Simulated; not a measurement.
Molecular dynamics on a 2×2×1 supercell (12 atoms) of TiSe₂ (P-3m1), relaxed with r2SCAN+rVV10. Forces come from r2SCAN: constant energy and volume (NVE), velocities drawn at 1000 K, steps of 2 fs. Classical nuclei, no spin polarisation; a few dozen steps show the first response, not equilibrium.

```yaml
crystal:
  lattice:
    - [7.0840505072, 1.0e-10, 0.0]
    - [-3.5420252537, 6.1349677009, 0.0]
    - [0.0, 0.0, 6.0915083701]
  atoms:
    - { symbol: Ti, position: [0.0, 0.0, 0.0] }
    - { symbol: Se, position: [0.1666666667, 0.3333333333, 0.2498691936] }
    - { symbol: Se, position: [0.3333333333, 0.1666666667, 0.7501308064] }
    - { symbol: Ti, position: [0.0, 0.5, 0.0] }
    - { symbol: Se, position: [0.1666666667, 0.8333333333, 0.2498691936] }
    - { symbol: Se, position: [0.3333333333, 0.6666666667, 0.7501308064] }
    - { symbol: Ti, position: [0.5, 0.0, 0.0] }
    - { symbol: Se, position: [0.6666666667, 0.3333333333, 0.2498691936] }
    - { symbol: Se, position: [0.8333333333, 0.1666666667, 0.7501308064] }
    - { symbol: Ti, position: [0.5, 0.5, 0.0] }
    - { symbol: Se, position: [0.6666666667, 0.8333333333, 0.2498691936] }
    - { symbol: Se, position: [0.8333333333, 0.6666666667, 0.7501308064] }
kpoints:
  mp_grid: { grid: [3, 3, 3] }
hamiltonian:
  xc: r2scan
scf:
  occupations: { method: fermi_dirac, width: 0.086 }
md:
  ensemble: nve
  temperature: 1000
  timestep: 2.0
  n_steps: 30
  initial_velocities: maxwell_boltzmann
  seed: 4867
```

Command: `dft run input.yaml --threads 4 --pin off --max-ram 3686MiB --backend cpu --events-out ev --progress --plain --runs-dir out`. It ended after 7.7 min on 4 threads of Arm Neoverse N1, with other jobs on the host; peak host memory 1.9 GiB.

```csv
step,t (fs),T (K),free energy F from step 0 (meV/atom),kinetic energy (meV/atom),largest force (eV/Å)
0,0,1000,0.0,118.5,0.01
1,2,996,0.5,118.0,0.14
2,4,982,2.1,116.4,0.29
3,6,960,4.8,113.7,0.43
4,8,929,8.4,110.1,0.58
5,10,891,12.9,105.6,0.74
6,12,846,18.3,100.2,0.89
7,14,795,24.3,94.2,1.04
8,16,739,30.9,87.6,1.19
9,18,681,37.9,80.7,1.33
10,20,620,45.1,73.5,1.47
11,22,559,52.3,66.3,1.60
12,24,500,59.4,59.2,1.75
13,26,443,66.1,52.4,1.89
14,28,389,72.5,46.1,2.03
15,30,341,78.1,40.4,2.16
16,32,299,83.1,35.5,2.27
```

The temperature goes from 1000 K to 299 K in 32 fs. The atoms start on their lattice sites with kinetic energy alone, so much of it first passes into potential energy. The conserved energy stays within 0.11 meV an atom. By the last step the atoms have moved 0.15 Å in the root mean square, the drift of the whole cell taken out, 0.25 Å at most. The job's limit cut the run after 16 of 30 steps.

Positions (Å) and forces (eV/Å) at step 16:
```
Ti   0.039   0.119  -0.028     0.771  -0.744   0.164
Se   0.149   2.026   1.659    -1.362  -0.029  -1.106
Se   1.826   1.010   4.570    -0.335  -0.133   0.039
Ti  -1.746   2.891   0.028    -0.546   0.448   0.559
Se  -1.641   5.256   1.431    -1.666  -1.263   0.883
Se  -0.024   4.066   4.588    -0.698   0.212  -0.668
Ti   3.559  -0.004   0.050    -0.191   0.589  -0.605
Se   3.398   1.989   1.555     1.369   0.808  -0.576
Se   5.355   0.970   4.570    -0.183   0.796  -0.162
Ti   1.682   3.290  -0.080     1.312  -1.374   0.069
Se   1.662   4.998   1.550     0.945   0.855   0.397
Se   3.449   4.126   4.461     0.584  -0.165   1.007
```
